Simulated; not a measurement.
## SiOs: consecutive steps of a trajectory

Theory: DFT PBE, scalar-relativistic, plane waves, PAW. Cutoff 420 eV, shifted (0.5, 0.5, 0.5 steps) 2×2×2 k-points, Fermi–Dirac smearing of 0.02 eV. The mesh is coarse. Spin–orbit coupling is left out, which can shift energies with elements as heavy as these. No spin polarisation.

16 atoms, starting at 1.00 times the perfect crystal's volume (space group P2_13, the cell as given, not relaxed at this level); constant energy, velocities drawn at 200 K, fixed cell; 30 steps of 12 fs. The run is short and not equilibrated. The time step is too long for these atoms, so the motion is inaccurate.

Positions in Å, velocities in 0.01 Å/fs, forces in eV/Å; dE is the potential energy from the first frame shown.

```xyz
16
Lattice="-4.7290 4.7290 0.0000 0.0000 4.7290 -4.7290 -4.7290 0.0000 -4.7290" Properties=species:S:1:pos:R:3:v100:R:3:forces:R:3 pbc="T T T" time_fs=120.00 dE_eV=0.0000 T_K=108
Si   -5.4481    8.6864   -5.5402    0.1171    0.0859    0.0554   -0.7592    0.1520   -0.1401
Si   -5.5108    3.9606   -5.4533    0.1470   -0.0337    0.0216   -0.2880   -0.4648   -0.7791
Si   -6.3650    5.5055   -7.8840   -0.1046    0.1444    0.0151    0.5673    0.1790   -0.0842
Si   -6.2815    5.5327   -3.1830   -0.2743   -0.1268    0.0798   -0.7929   -0.7191    1.0549
Si   -7.9059    7.9046   -8.6636    0.0870   -0.1265   -0.1828    0.7352   -0.4899   -0.2976
Si   -3.1060    3.0884   -3.9405   -0.0373    0.0311    0.0840   -0.7479    0.4880    0.1188
Si   -8.6943    6.3173   -6.3674    0.0580   -0.1225    0.1053    0.5016   -0.2127    0.8178
Si   -3.9417    6.3121   -6.2671   -0.2214   -0.0726   -0.1960   -0.3287    0.1925   -0.8961
Os   -4.1392    5.2557   -4.1797   -0.1166   -0.0041   -0.1141    0.4535    1.3556    1.6323
Os   -4.1872    0.5592   -4.1591   -0.1003   -0.0060   -0.0182    1.0226    1.3144    0.0685
Os   -2.9591    4.1509   -6.5018    0.1197   -0.0184   -0.0855    0.8283    0.3371   -0.4794
Os   -2.9200    4.1356   -1.8184    0.0355   -0.0154   -0.1318   -0.9054    0.3490    1.1791
Os   -6.5003    6.5743   -5.2922   -0.1097    0.0146    0.0328    0.1177   -1.8644   -1.2030
Os   -1.8068    1.8122   -0.5644    0.0263    0.1011    0.1167    0.4249   -0.5597   -0.3678
Os   -5.2944    2.9126   -2.9369    0.1144   -0.0169    0.1498   -0.2915    0.3680   -0.3235
Os   -0.5725    2.9710   -2.9202    0.0643   -0.0223    0.0529   -0.5374   -0.4248   -0.3005
16
Lattice="-4.7290 4.7290 0.0000 0.0000 4.7290 -4.7290 -4.7290 0.0000 -4.7290" Properties=species:S:1:pos:R:3:v100:R:3:forces:R:3 pbc="T T T" time_fs=132.00 dE_eV=-0.0722 T_K=127
Si   -5.4528    8.7005   -5.5370   -0.2051    0.0737    0.0260   -0.8038   -0.2114   -0.0022
Si   -5.5003    3.9450   -5.4700    0.0360   -0.1537   -0.2697   -0.2506   -0.1172   -0.6342
Si   -6.3635    5.5272   -7.8842    0.0848    0.1381    0.0217    0.3517   -0.2094    0.1158
Si   -6.3341    5.4997   -3.1474   -0.3828   -0.2213    0.3124    0.2661    0.2605    0.0737
Si   -7.8772    7.8773   -8.6929    0.1911   -0.1957   -0.1749   -0.2303    0.1541    0.3362
Si   -3.1290    3.1042   -3.9275   -0.2128    0.1700    0.0259   -0.1033    0.1859   -0.4006
Si   -8.6750    6.2974   -6.3345    0.1622   -0.1121    0.2902    0.0037    0.2631    0.0792
Si   -3.9764    6.3082   -6.3128   -0.1879   -0.1001   -0.3452    0.4916   -0.3261    0.1722
Os   -4.1516    5.2602   -4.1874   -0.0967    0.0790   -0.0193    0.1992    1.3773    1.4825
Os   -4.1955    0.5633   -4.1611   -0.0288    0.0633   -0.0040    1.3249    0.9629    0.3995
Os   -2.9417    4.1499   -6.5138    0.1502   -0.0059   -0.1051    0.1738    0.0748   -0.1670
Os   -2.9190    4.1350   -1.8299   -0.0151    0.0051   -0.0524   -0.7586    0.3228    1.4293
Os   -6.5130    6.5692   -5.2926   -0.0994   -0.0906   -0.0225    0.2200   -1.5906   -0.6158
Os   -1.8021    1.8223   -0.5518    0.0463    0.0519    0.0735    0.2329   -1.0588   -1.0497
Os   -5.2817    2.9119   -2.9201    0.0784    0.0184    0.1155   -0.8913    0.7930   -0.8050
Os   -0.5667    2.9667   -2.9150    0.0411   -0.0620    0.0311   -0.2259   -0.8809   -0.4139
16
Lattice="-4.7290 4.7290 0.0000 0.0000 4.7290 -4.7290 -4.7290 0.0000 -4.7290" Properties=species:S:1:pos:R:3:v100:R:3:forces:R:3 pbc="T T T" time_fs=144.00 dE_eV=-0.0082 T_K=114
Si   -5.4973    8.7041   -5.5340   -0.3768   -0.0082    0.1128   -0.0292   -0.1860    0.4233
Si   -5.5022    3.9237   -5.5180    0.0117   -0.0445   -0.3468    0.1329    0.6473    0.2602
Si   -6.3446    5.5386   -7.8788    0.1448   -0.0017    0.1028   -0.0608   -0.4688    0.2776
Si   -6.3734    5.4796   -3.1080   -0.0698    0.0631    0.1156    1.2525    1.1192   -1.0285
Si   -7.8600    7.8576   -8.7056   -0.0200   -0.0551    0.0052   -0.7937    0.5282    0.5376
Si   -3.1570    3.1292   -3.9343   -0.1420    0.1842   -0.1757    0.4465   -0.1173   -0.5770
Si   -8.6554    6.2904   -6.2977    0.0654    0.0354    0.1722   -0.4729    0.4527   -0.6515
Si   -3.9868    6.2881   -6.3499    0.0605   -0.2290   -0.1370    0.7135   -0.2992    0.8379
Os   -4.1624    5.2747   -4.1843   -0.0949    0.1497    0.0531   -0.1380    0.9454    0.8968
Os   -4.1941    0.5744   -4.1601    0.0485    0.1011    0.0230    1.2160    0.2778    0.4863
Os   -2.9230    4.1495   -6.5270    0.1284   -0.0189   -0.0975   -0.8908   -0.5029    0.4180
Os   -2.9236    4.1368   -1.8310   -0.0576    0.0215    0.0302   -0.6376    0.2167    1.2872
Os   -6.5241    6.5526   -5.2976   -0.0812   -0.1739   -0.0416    0.3779   -1.1494   -0.0100
Os   -1.7956    1.8246   -0.5468    0.0579   -0.0239    0.0006    0.1487   -1.4317   -1.3452
Os   -5.2756    2.9170   -2.9091    0.0145    0.0719    0.0590   -1.2079    0.9649   -1.0518
Os   -0.5626    2.9561   -2.9127    0.0325   -0.1191   -0.0046   -0.0572   -0.9967   -0.7609
16
Lattice="-4.7290 4.7290 0.0000 0.0000 4.7290 -4.7290 -4.7290 0.0000 -4.7290" Properties=species:S:1:pos:R:3:v100:R:3:forces:R:3 pbc="T T T" time_fs=156.00 dE_eV=-0.1717 T_K=178
Si   -5.5433    8.6985   -5.5099   -0.2214   -0.0556    0.2806    0.7830   -0.0439    0.3908
Si   -5.4975    3.9344   -5.5532    0.0447    0.2142   -0.1153    0.0271    0.6075    0.8628
Si   -6.3288    5.5268   -7.8596    0.1022   -0.1210    0.1725   -0.1458   -0.1099    0.0606
Si   -6.3508    5.5148   -3.1196    0.3279    0.3661   -0.2209    0.6766    0.3511   -0.6040
Si   -7.8821    7.8641   -8.6917   -0.2034    0.0930    0.0930   -0.0957    0.1903   -0.1117
Si   -3.1630    3.1484   -3.9697   -0.0016    0.1315   -0.2985    0.2346   -0.1384   -0.0191
Si   -8.6592    6.3059   -6.2932   -0.1216    0.1354   -0.0777   -0.4347    0.0323   -0.5609
Si   -3.9618    6.2532   -6.3457    0.2386   -0.1619    0.1045    0.1504    0.6246    0.3336
Os   -4.1743    5.2961   -4.1747   -0.0924    0.1912    0.0955    0.2192    0.4177    0.4961
Os   -4.1839    0.5875   -4.1555    0.1110    0.1057    0.0490    0.8392   -0.1248    0.3687
Os   -2.9109    4.1454   -6.5372    0.0659   -0.0495   -0.0688   -1.1640   -0.5021    0.5248
Os   -2.9329    4.1401   -1.8227   -0.0927    0.0282    0.0954   -0.5171    0.0052    0.8540
Os   -6.5325    6.5275   -5.3026   -0.0525   -0.2268   -0.0438    0.5663   -0.5860   -0.0622
Os   -1.7881    1.8165   -0.5516    0.0616   -0.0983   -0.0659   -0.0275   -1.0145   -0.8417
Os   -5.2782    2.9292   -2.9059   -0.0458    0.1165    0.0053   -0.7745    0.5018   -0.7107
Os   -0.5589    2.9381   -2.9161    0.0205   -0.1559   -0.0576   -0.3371   -0.2111   -0.9811
16
Lattice="-4.7290 4.7290 0.0000 0.0000 4.7290 -4.7290 -4.7290 0.0000 -4.7290" Properties=species:S:1:pos:R:3:v100:R:3:forces:R:3 pbc="T T T" time_fs=168.00 dE_eV=-0.1716 T_K=187
Si   -5.5505    8.6907   -5.4666    0.0950   -0.0735    0.3180    0.7522   -0.0427   -0.2097
Si   -5.4914    3.9751   -5.5457   -0.0211    0.2973    0.1736   -0.3465   -0.2043    0.5389
Si   -6.3201    5.5096   -7.8374    0.0702   -0.0680    0.1323   -0.0090    0.3667   -0.2556
Si   -6.2947    5.5675   -3.1611    0.2790    0.1839   -0.2022   -0.9134   -1.2352    0.6950
Si   -7.9088    7.8799   -8.6833   -0.0586    0.0913   -0.0624    0.7982   -0.1987   -0.6423
Si   -3.1574    3.1607   -4.0060    0.0105    0.0842   -0.1962   -0.1758   -0.0907    0.5155
Si   -8.6846    6.3229   -6.3164   -0.1939    0.0373   -0.1592    0.0840   -0.5080    0.1652
Si   -3.9295    6.2492   -6.3249    0.2020    0.1896    0.0934   -0.3278    1.0807   -0.3875
Os   -4.1846    5.3206   -4.1614   -0.0488    0.2025    0.1158    1.2141   -0.0450    0.1701
Os   -4.1675    0.5998   -4.1483    0.1499    0.0974    0.0674    0.4372   -0.1502    0.2363
Os   -2.9072    4.1376   -6.5435    0.0063   -0.0674   -0.0358   -0.7946   -0.0858    0.5611
Os   -2.9459    4.1435   -1.8081   -0.1174    0.0216    0.1337   -0.2920   -0.2244    0.4043
Os   -6.5367    6.4981   -5.3081   -0.0175   -0.2395   -0.0624    0.5811    0.1670   -0.5502
Os   -1.7809    1.8010   -0.5626    0.0607   -0.1381   -0.0974   -0.0022   -0.2927   -0.1941
Os   -5.2866    2.9450   -2.9079   -0.0772    0.1337   -0.0259   -0.2585    0.0643   -0.3153
Os   -0.5577    2.9187   -2.9266   -0.0125   -0.1198   -0.1097   -0.7468    1.3989   -0.7316
16
Lattice="-4.7290 4.7290 0.0000 0.0000 4.7290 -4.7290 -4.7290 0.0000 -4.7290" Properties=species:S:1:pos:R:3:v100:R:3:forces:R:3 pbc="T T T" time_fs=180.00 dE_eV=-0.1880 T_K=199
Si   -5.5205    8.6809   -5.4336    0.2700   -0.1185    0.1406    0.0967   -0.1758   -0.6507
Si   -5.5025    4.0057   -5.5115   -0.1586    0.0999    0.2554   -0.3202   -0.7535   -0.1423
Si   -6.3119    5.5105   -7.8278    0.0648    0.0763    0.0217   -0.0172    0.3338   -0.2809
Si   -6.2838    5.5590   -3.1681   -0.1776   -0.3373    0.1374   -1.3020   -1.2935    0.9527
Si   -7.8961    7.8860   -8.7066    0.2389    0.0058   -0.2433    0.6451   -0.2159   -0.2348
Si   -3.1605    3.1686   -4.0168   -0.0471    0.0417    0.0072   -0.1033   -0.1158    0.4715
Si   -8.7058    6.3148   -6.3314   -0.1079   -0.1473   -0.0355    0.3335   -0.3877    0.4353
Si   -3.9134    6.2987   -6.3232    0.0631    0.4882   -0.0658   -0.3464    0.3678   -0.3847
Os   -4.1860    5.3447   -4.1469    0.0412    0.1884    0.1130    1.7431   -0.4191   -0.2633
Os   -4.1479    0.6109   -4.1394    0.1668    0.0887    0.0822    0.1196   -0.1362    0.2498
Os   -2.9094    4.1292   -6.5458   -0.0386   -0.0651    0.0064   -0.6796    0.1629    0.8244
Os   -2.9610    4.1453   -1.7906   -0.1260    0.0014    0.1466    0.0098   -0.4382    0.0184
Os   -6.5367    6.4700   -5.3176    0.0157   -0.2089   -0.0949    0.5108    0.8398   -0.5161
Os   -1.7736    1.7834   -0.5750    0.0671   -0.1440   -0.1004    0.2130    0.1002    0.0970
Os   -5.2968    2.9613   -2.9121   -0.0879    0.1350   -0.0434   -0.0926   -0.0229   -0.2607
Os   -0.5619    2.9094   -2.9424   -0.0599   -0.0116   -0.1416   -0.8103    2.1543   -0.3156
16
Lattice="-4.7290 4.7290 0.0000 0.0000 4.7290 -4.7290 -4.7290 0.0000 -4.7290" Properties=species:S:1:pos:R:3:v100:R:3:forces:R:3 pbc="T T T" time_fs=192.00 dE_eV=-0.2666 T_K=225
Si   -5.4857    8.6623   -5.4329    0.2113   -0.1872   -0.0779   -0.3816   -0.1576   -0.4094
Si   -5.5295    3.9991   -5.4844   -0.1739   -0.1542    0.1345    0.2460   -0.4794   -0.4443
Si   -6.3046    5.5279   -7.8322    0.0264    0.1220   -0.0492   -0.1695   -0.1121   -0.0628
Si   -6.3374    5.4865   -3.1281   -0.4148   -0.5179    0.2854    0.1511    0.4176   -0.2350
Si   -7.8515    7.8813   -8.7416    0.3121   -0.0426   -0.1730   -0.2902   -0.0189    0.5756
Si   -3.1687    3.1707   -4.0042   -0.0073   -0.0088    0.1220    0.2961   -0.1288    0.0855
Si   -8.7105    6.2876   -6.3249   -0.0338   -0.1595    0.0479    0.0260    0.3285   -0.0310
Si   -3.9144    6.3664   -6.3407   -0.0293    0.4131   -0.1022   -0.1016   -0.7319    0.2081
Os   -4.1747    5.3658   -4.1343    0.1287    0.1513    0.0862    1.1327   -0.8020   -0.6167
Os   -4.1275    0.6210   -4.1286    0.1639    0.0756    0.0986   -0.2166   -0.2941    0.2878
Os   -2.9165    4.1220   -6.5420   -0.0912   -0.0638    0.0701   -1.0496   -0.1226    1.2678
Os   -2.9761    4.1439   -1.7729   -0.1171   -0.0312    0.1384    0.2826   -0.6321   -0.2876
Os   -6.5329    6.4480   -5.3308    0.0456   -0.1497   -0.1072    0.4719    1.1055    0.1117
Os   -1.7647    1.7665   -0.5867    0.0851   -0.1386   -0.0965    0.3758    0.0765    0.0292
Os   -5.3077    2.9774   -2.9183   -0.0963    0.1361   -0.0680   -0.1840    0.0589   -0.5476
Os   -0.5721    2.9159   -2.9606   -0.1025    0.0994   -0.1491   -0.5892    1.4925    0.0685
```

Task: What is the next frame?

Result:
```xyz
16
Lattice="-4.7290 4.7290 0.0000 0.0000 4.7290 -4.7290 -4.7290 0.0000 -4.7290" Properties=species:S:1:pos:R:3:v100:R:3:forces:R:3 pbc="T T T" time_fs=204.00 dE_eV=-0.1318 T_K=182
Si   -5.4697    8.6359   -5.4523    0.0502   -0.1812   -0.1351   -0.3998    0.1869    0.1317
Si   -5.5443    3.9687   -5.4792    0.0218   -0.2298   -0.0307    0.7031    0.1128   -0.3572
Si   -6.3056    5.5398   -7.8396   -0.0507    0.0130   -0.0404   -0.2042   -0.4171    0.1056
Si   -6.3834    5.4347   -3.0996   -0.1213   -0.1048    0.0023    1.2732    1.5866   -1.1382
Si   -7.8212    7.8757   -8.7482    0.0845   -0.0375    0.1109   -0.8140    0.0437    0.8017
Si   -3.1623    3.1665   -3.9875    0.1415   -0.0529    0.1068    0.4257   -0.0853   -0.1594
Si   -8.7139    6.2766   -6.3199   -0.0648    0.0442   -0.0254   -0.1765    0.6592   -0.3245
Si   -3.9204    6.3979   -6.3478   -0.0478    0.0182    0.0389    0.0120   -1.1839    0.4762
Os   -4.1551    5.3810   -4.1262    0.1770    0.0930    0.0445    0.4519   -1.1120   -0.7534
Os   -4.1086    0.6290   -4.1157    0.1392    0.0525    0.1118   -0.5925   -0.4654    0.1477
Os   -2.9313    4.1139   -6.5289   -0.1631   -0.0826    0.1570   -1.3136   -0.4940    1.5873
Os   -2.9891    4.1378   -1.7574   -0.0949   -0.0701    0.1164    0.4463   -0.6475   -0.4356
Os   -6.5257    6.4341   -5.3433    0.0720   -0.0840   -0.0900    0.3952    1.0508    0.4509
Os   -1.7532    1.7501   -0.5982    0.1055   -0.1360   -0.0960    0.2950    0.0080   -0.0116
Os   -5.3199    2.9939   -2.9284   -0.1062    0.1355   -0.1088   -0.1386   -0.0789   -0.7925
Os   -0.5865    2.9333   -2.9782   -0.1315    0.1702   -0.1388   -0.3633    0.8361    0.2714
```

Wall time of the runs with 16 atoms in the input: PBE single point, 3.9 s; PBE dynamics run, 1.9 min. They ran on 4 threads (processor not recorded). Launch command: `dft run input.yaml --threads 4 --pin off --max-ram 5120MiB --backend cpu --events-out ev --progress --plain --runs-dir out`. Each time covers all that its run computed. The program was a development build.
